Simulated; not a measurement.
Runs of the program on Al3Cu2. It takes space group P-3m1 (No. 164, trigonal). The conventional cell has a = 4.092 Å, b = 4.092 Å, c = 4.993 Å, α = 90.00°, β = 90.00°, γ = 120.00°. Cu (site symmetry 3m) is surrounded by 8 Al at 2.44 to 2.55 Å. Al (site symmetry 3m) has 5 Cu at 2.44 to 2.55 Å and 3 Al at 2.80 Å as nearest neighbours. Al (site symmetry -3m) has 6 Cu at 2.49 Å as nearest neighbours. The cell comes from a database or a generator and needn't be the stable form of this composition.

| level | cutoff (eV) | gap on the mesh (eV) | pressure (GPa) | relaxed volume (Å³/atom) | largest force (eV/Å) |
| --- | --- | --- | --- | --- | --- |
| PBEsol | 420 | none | 0.0 | 14.50 | - |
| BLYP | 420 | none | 0.0 | 15.66 | - |
| PBE | 420 | none | 0.0 | (a) | - |
| RPBE | 420 | none | 0.0 | 15.37 | 0.01 |
| LDA | 420 | none | 0.0 | 14.05 | 0.01 |
| r2SCAN | 500 | none | 0.0 | 14.54 | - |
| revPBE | 420 | none | 0.0 | (b) | - |

Alike in all rows: task relaxation of cell and atoms; potentials or basis built-in PAW; no spin polarisation; cell relaxed; k mesh 8 × 8 × 6; smearing fermi-dirac 0.05 eV.

Fill in the values left out.

(a) 14.99; (b) 15.27.

Caveats: the plane-wave basis is chosen anew once the cell has moved, so the energies of steps on either side of that aren't comparable; the PAW data sets come from PBE, with cores solved anew for the run's functional, which leaves a small shift of forces and pressure (some runs).

A gap of «none» marks a metal or a gap under the smearing width.

Wall times with 5 atoms in the input: LDA cell relaxation, 19 s; PBE cell relaxation, 20 s; PBEsol cell relaxation, 21 s; RPBE cell relaxation, 25 s; revPBE cell relaxation, 26 s; BLYP cell relaxation, 39 s; r2SCAN cell relaxation, 41 s. They ran on 2 threads of Arm Neoverse V1. This isn't a like-for-like benchmark. The hosts were shared with other jobs. The program was a development build.
